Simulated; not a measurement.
## Energy, volume and coordination in Ta3Sb

Method: DFT PBE, scalar-relativistic, plane waves, PAW. Settings: cutoff 420 eV, Γ-centred meshes spaced at most about 0.3 Å⁻¹, and about 0.25 Å⁻¹ or finer for metals (2π included), Gaussian smearing. No spin polarisation.

All energies are static (0 K, no zero-point motion). Rows are sorted by volume; energies count from the lowest form computed. Coordination counts Ta atoms around Sb (those within 1.25 times the shortest such distance or 1.15 times the sum of covalent radii, 1.27 where that leaves under three; a plus sign parts nearer from farther groups). The table shows 5 of 7 forms computed.

| row | form | source | atoms | coordination | V (Å³/atom) | gap on mesh (eV) | ΔE (meV/atom) |
| --- | --- | --- | --- | --- | --- | --- | --- |
| 1 | A15 type, Pm-3n | COD | 8 | Sb 12 | 18.6 | 0 | 0 |
| 2 | Cu3Au (L1_2) type, Pm-3m | invented | 4 | Sb 12 | 18.7 | 0 | 116 |
| 3 | BiF3 (D0_3) type, Fm-3m | invented | 4 | Sb 8+6 | 18.8 | 0 | 333 |
| 4 | TiAl3 (D0_22) type, I4/mmm | invented | 4 | Sb 12 | 18.9 | 0 | ? |
| 5 | Na3As type, P6_3/mmc | invented | 8 | Sb 5+6 | 19.9 | 0 | 554 |

The cell of row 4:

```
Ta Sb
1.0
    -2.05544    2.05544    4.47024
     2.05544   -2.05544    4.47024
     2.05544    2.05544   -4.47024
Ta Sb
3 1
Cartesian
  0.0000 0.0000 4.4702
  2.0554 0.0000 2.2351
  0.0000 2.0554 2.2351
  0.0000 0.0000 0.0000
```

Task: How far above the lowest form does the open row lie?

Result: 193 meV/atom, which puts it above row 2 and below row 3. Counting Ta atoms around Sb, row 4 and the lowest form (row 1) both have Sb 12.

The lowest form is a structure that the Crystallography Open Database (COD) lists.

These runs have no spin–orbit coupling, which can matter for Sb and Ta. Cells relaxed within their symmetry can be saddle points. Some structure types and database cells were kept out of the candidates from the start, so a known form may be missing.
